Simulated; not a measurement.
**CsAu: a tetragonal deformation path**

The task here is to estimate one member of a computed series from the others.

Computed with an electronic-structure code (DFT LDA, scalar-relativistic, plane waves, PAW, unless a step's input says otherwise).

**The system as given**

Symmetry: Pm-3m, No. 221, cubic system. Conventional cell: a = 4.258 Å, b = 4.258 Å, c = 4.258 Å, α = 90.00°, β = 90.00°, γ = 90.00°. Around Cs (site symmetry m-3m) lie 8 Au at 3.69 Å. Around Au (site symmetry m-3m) lie 8 Cs at 3.69 Å.

Structure file:

```
Cs Au
1.0
     4.25800    0.00000    0.00000
     0.00000    4.25800    0.00000
     0.00000    0.00000    4.25800
Cs Au
1 1
Direct
  0.50000 0.50000 0.50000
  0.00000 0.00000 0.00000
```

The cell is taken as given, not relaxed at this level.

Set-up of the first run:

input.yaml reads:

```yaml
crystal:
  lattice:
    - [4.258, 0.0, 0.0]
    - [0.0, 4.258, 0.0]
    - [0.0, 0.0, 4.258]
  atoms:
    - { symbol: Cs, position: [0.5, 0.5, 0.5] }
    - { symbol: Au, position: [0.0, 0.0, 0.0] }
basis:
  ecutwfc: 420
kpoints:
  mp_grid: { grid: [8, 8, 8] }
hamiltonian:
  xc: lda
scf:
  occupations: { method: gaussian, width: 0.05 }
output:
  forces: true
  stress: true
  eigenvalues: true
```

Among the steps run: Zero of the scan; ρ = 0.707; Point ρ = 1.414; At ρ = 0.850; Point ρ = 1.200; At ρ = 0.780; ρ = 1.300; At ρ = 0.920; Point ρ = 1.100; Point ρ = 0.650; At ρ = 1.500; ρ = 0.960; At ρ = 1.050.

One of the session's tables, all rows but one given; the rest of the session is left out.

Collected from the runs (energy zero: the undisturbed cell):

| ρ | ΔE (meV/atom) | pressure (GPa) | gap on the mesh (eV) |
| --- | --- | --- | --- |
| 0.650 | 224.2 | -1.9 | 0.00 |
| 0.707 | 129.3 | -2.3 | 0.00 |
| 0.780 | 59.6 | -2.4 | 0.13 |
| 0.850 | 24.3 | -2.3 | 0.54 |
| 0.920 | 6.4 | -2.2 | 0.78 |
| 0.960 | 1.5 | -2.2 | 0.85 |
| 1.000 | 0.0 | -2.2 | 0.89 |
| 1.050 | 2.3 | -2.2 | 0.81 |
| 1.100 | ? | ? | ? |
| 1.200 | 35.7 | -2.4 | 0.40 |
| 1.300 | 78.9 | -2.7 | 0.03 |
| 1.414 | 146.3 | -3.1 | 0.00 |
| 1.500 | 208.9 | -3.3 | 0.00 |

Q: Estimate the row for ρ = 1.100 from the others.

Worked estimate for «ΔE (meV/atom)». A straight line through the neighbours (1.050, 2.3) and (1.200, 35.7) gives 2.3 + (35.7 − 2.3) × (1.100 − 1.050) / (1.200 − 1.050) = 13.4; a parabola fitted to 4 rows on both sides gives 9.3.

The run gave: ΔE (meV/atom): 9.1; pressure (GPa): -2.2; gap on the mesh (eV): 0.70. In «ΔE (meV/atom)» the line misses by +4.3 and the parabola by +0.2.

Where the gap reads zero, the mesh chosen for the insulator is on the coarse side.

Timing: 13 of the runs behind this (LDA single point; inputs of 2 atoms) took 3.9 to 6.5 s of wall time each (median 4.4 s), on one thread of Arm Neoverse V1 or Arm Neoverse V2. Launch command: `dft run input.yaml --threads 1 --pin off --max-ram 2560MiB --backend cpu --events-out ev --progress --plain --runs-dir out`. The hosts were shared, and the program was a development build.
